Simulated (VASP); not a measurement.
Runs of VASP 6.6.1 on InTe. It takes space group Fm-3m (No. 225, cubic). The conventional cell has a = 6.160 Å, b = 6.160 Å, c = 6.160 Å, α = 90.00°, β = 90.00°, γ = 90.00°. Te (site symmetry m-3m) has 6 In at 3.08 Å as nearest neighbours. In (site symmetry m-3m) is surrounded by 6 Te at 3.08 Å. 

```tsv
task	level	potentials or basis	spin	cell	k mesh	cutoff (eV)	smearing	gap on the mesh (eV)	pressure (GPa)	relaxed volume (Å³/atom)
relaxation of cell and atoms	BLYP+D4	VASP PAW PBE potentials, release 64 (Te, In_d)	off	relaxed from: volume scaled by 1.25	8 × 8 × 8	600	fermi-dirac 0.02 eV	none	0.0	(b)
relaxation of cell and atoms	RPBE	VASP PAW PBE potentials, release 64 (Te, In_d)	off	relaxed	8 × 8 × 8	600	fermi-dirac 0.05 eV	none	0.0	32.41
relaxation of cell and atoms	revPBE	VASP PAW PBE potentials, release 64 (Te, In_d)	off	relaxed	8 × 8 × 8	600	fermi-dirac 0.05 eV	none	0.0	(a)
single point	PBEsol+D3	VASP PAW PBE potentials, release 64 (Te_GW, In_d_GW)	SOC, no magnetisation	as given	6 × 6 × 6	550	fermi-dirac 0.1 eV	-	-0.8	-
band structure	BLYP	VASP PAW PBE potentials, release 64 (Te, In_d)	off	as given	8 × 8 × 8	520	fermi-dirac 0.05 eV	-	7.1	-
relaxation of cell and atoms	BLYP	VASP PAW PBE potentials, release 64 (Te, In_d)	off	relaxed	8 × 8 × 8	600	fermi-dirac 0.05 eV	none	0.0	34.38
```

Fill in the values left out.

(a) 32.05; (b) 30.96.

Caveats: the PAW data sets were made with another functional, which shifts forces and pressure a little; pairwise dispersion overbinds metals, which lowers pressure and volume (some runs); the volume moved by +11 % from the deposited cell, more than functionals usually miss (some runs); spin-orbit coupling is left out, which moves the levels of the heavy elements (some runs); the volume moved by over 15 % at a fixed basis, so the end points are rough (some runs); the volume moved by +18 % from the deposited cell, more than functionals usually miss (some runs).

A k mesh can miss the band edges, and rows without SOC leave out spin-orbit coupling on In, Te.

A gap of «none» marks a metal or a gap under the smearing width.

Runs at the PBE level aren't shown here.

Wall time of the runs with 2 atoms in the input: revPBE cell relaxation, 72 s; RPBE cell relaxation, 76 s; PBEsol+D3 single point with spin-orbit coupling, 1.7 min; BLYP band structure, 1.7 min; BLYP+D4 cell relaxation, 2.7 min; BLYP cell relaxation, 3.1 min. They ran on one MPI rank of Intel Xeon Platinum 8259CL (Skylake/Cascade Lake) or Intel Xeon Platinum 8488C (Sapphire Rapids). Launch command of the longest: `mpirun -np 1 vasp_std > vasp.out`. Each time covers all that its run computed. The hosts were shared, so the times are rough.
